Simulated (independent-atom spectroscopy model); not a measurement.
**Ga₂HgSe₄: ion backscattering**

Material: Ga₂HgSe₄, density 6.187 g/cm³ (from a cell in the Crystallography Open Database). Simulated ion backscattering from a thin film (Rutherford cross sections with L'Ecuyer screening, mean atomic weights, no energy loss or resonances); ideal resolution, and atoms about as light as the ion give no peak.

Input settings:

```yaml
task: "rbs"
elements: ["Ga", "Hg", "Se"]
counts: [2, 1, 4]
density: 6.187   # g/cm^3
ion: "Li"
ion_energy: 3.0   # MeV
scattering_angle: 170   # deg
```

Conditions: 3 MeV ⁷Li ions, scattering angle 170°.

| energy (keV) | assignment | relative intensity | kinematic factor | cross section (b/sr) |
| --- | --- | --- | --- | --- |
| 2009 | Ga | 29.9 | 0.6698 | 1.23 |
| 2106 | Se | 72.1 | 0.7021 | 1.49 |
| 2611 | Hg | 100.0 | 0.8703 | 8.25 |
